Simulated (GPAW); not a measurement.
Crystal: HgS.

```
CELL_PARAMETERS angstrom
0.00000 2.79076 2.79076
2.79076 0.00000 2.79076
2.79076 2.79076 0.00000
ATOMIC_POSITIONS crystal
Hg 0.00000 0.00000 0.00000
S 0.50000 0.50000 0.50000
```

Measurements of this composition are mostly on another form, of space group No. 152.

| Item | Value |
| --- | --- |
| Program | GPAW 26.7.0 |
| Task | relaxation of cell and atoms |
| Functional | PBE |
| Dispersion | D4 |
| Potentials or basis | GPAW PAW data sets (gpaw-data 1.2.1) |
| Cutoff | 600 eV |
| Basis | pw |
| k mesh | 8 × 8 × 8 |
| Occupations | fermi-dirac, width 0.05 eV |
| Spin | no spin polarisation |

At the start: pressure -3.0 GPa; volume 21.74 Å³/atom.

Task: How do energy, volume and symmetry change on relaxing?

Result: Over 4 steps the energy falls by 8.6 meV/atom and the volume is 20.82 Å³/atom (-4.2 %); space group Fm-3m (No. 225, to 0.05 Å).

The path:
```tsv
step	energy change (eV)	largest force (eV/Å)	pressure (GPa)	volume (Å³)
1	0.0000	0.0000	-2.96	43.47
2	-0.0062	0.0000	-2.42	43.10
3	-0.0172	0.0000	0.19	41.53
4	-0.0173	0.0000	-0.01	41.64
```

Final structure:
```xyz
2
Lattice="0.0000 2.7509 2.7509 2.7509 0.0000 2.7509 2.7509 2.7509 0.0000" Properties=species:S:1:pos:R:3 pbc="T T T"
Hg    0.0000    0.0000    0.0000
S     2.7509    2.7509    2.7509
```

Caveat: the real-space grid changes only in steps as the cell moves; pairwise dispersion overbinds metals, which lowers pressure and volume.

Timing: the PBE+D4 cell relaxation behind this (2 atoms in its input) took 91 s of wall time on one thread of Arm Neoverse V2. The host was shared with other jobs, which can slow a run.
